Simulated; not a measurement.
## How much do the gradients of K₂SO₄ depend on the method?

Cell: a computed structure from the Materials Project (it need not be an observed phase), atoms as given.

Space group C2/c (No. 15); a = 6.0304, b = 9.9646, c = 8.0297 Å, β = 90.19°.

```
site  Wyckoff  site symmetry       x       y       z
  K1       4e              2  0.5000  0.8080  0.7500
  K3       4a             -1  0.0000  0.0000  0.5000
   S       4e              2  0.5000  0.1493  0.7500
  O7       8f              1  0.4870  0.2356  0.9010
 O11       8f              1  0.2981  0.0609  0.7410
```

One atom of each set is listed; the run and its k-mesh use a cell of 14 atoms with edges of 5.82, 5.82, 8.03 Å.

First run. Method: Kohn–Sham DFT, PBE, plane waves and PAW, scalar-relativistic, 420 eV cutoff, Γ-centred 5×5×3 k-points, Fermi–Dirac smearing 0.02 eV.

```
site  V_zz (10²¹ V/m²)     η
  K1              1.14  0.24
  K3             -0.73  0.86
   S             -0.54  0.96
  O7             13.28  0.04
 O11             13.49  0.06
```

Second run. The same atoms and settings, except that the functional is r2SCAN and the cutoff is 500 eV.

Q: What does the second run give?

A: 

| site | V_zz | η | change of V_zz |
| --- | --- | --- | --- |
| K1 | 1.25 | 0.25 | +0.11 |
| K3 | -0.80 | 0.84 | -0.07 |
| S | 0.56 | 0.96 | – |
| O7 | 13.71 | 0.04 | +0.43 |
| O11 | 13.97 | 0.06 | +0.48 |

The largest change of V_zz along a kept axis is on O11, from 13.49 to 13.97. In per cent, |V_zz| changes by +8 to +10 on K, +3 to +4 on O (all sites that start above 0.5, bar those whose gradient vanishes or changes sign or whose main axis turns by over 40°). On S the largest principal value lies along another axis in the second run, so the two V_zz can't be compared directly.

For the first run: The largest force is 0.3 eV/Å, so the atoms aren't at the calculated equilibrium and relaxing them would move these values.
For the second run: The largest force is 0.5 eV/Å, so the atoms aren't at the calculated equilibrium and relaxing them would move these values.

Timing: of two timed runs behind this (inputs of 14 atoms), the shorter took 27 s of wall time and the longer 58 s, on one thread of Arm Neoverse V2. Launch command: `dft run input.yaml --threads 1 --pin off --max-ram 2560MiB --backend cpu --events-out ev --progress --plain --runs-dir out`. The hosts were shared with other jobs. The program was a development build.
